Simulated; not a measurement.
A run of the program is set up as follows.

File input.yaml:

```yaml
crystal:
  lattice:
    - [2.3055946657, 1.3311357009, 7.5066054344]
    - [-2.3055946657, 1.3311357009, 7.5066054344]
    - [0.0, -2.6622714018, 7.5066054344]
  atoms:
    - { symbol: Te, position: [0.62015, 0.631293, 0.627291] }
    - { symbol: Te, position: [0.12675, 0.12819, 0.123272] }
    - { symbol: Cd, position: [0.0, -0.002659, 0.003786] }
    - { symbol: Mg, position: [0.498889, 0.495983, 0.491389] }
hamiltonian:
  xc: pbe
  pseudopotentials: { kind: paw }
kpoints:
  mp_grid: { grid: [7, 7, 7] }
scf:
  occupations: { method: fermi_dirac, width: 0.05 }
output:
  forces: true
  stress: true
  eigenvalues: true
```

Potentials or basis: built-in PAW.

Command:

```console
$ dft run input.yaml --threads 2 --pin off --max-ram 5120MiB --backend cpu --events-out ev --progress --plain --runs-dir out
```

(1) Predict the largest force.

(2) What does it give for the pressure?

(3) Estimate the band gap on the k mesh.

## Answers

(1) 0.552 eV/Å.

(2) 1.0 GPa.

(3) 1.28 eV, direct.

Caveat: odd divisions of the mesh miss points on the zone boundary, where band edges often lie, so the gap on the mesh can be too wide; spin-orbit coupling is left out, which moves the levels of the heavy elements.

The PBE single point behind this (4 atoms in its input) took 28 s of wall time on 2 threads of AMD EPYC 7B13 (Zen 3), with a peak memory of 0.9 GiB. The host was shared, so the time is rough. The program was a development build.
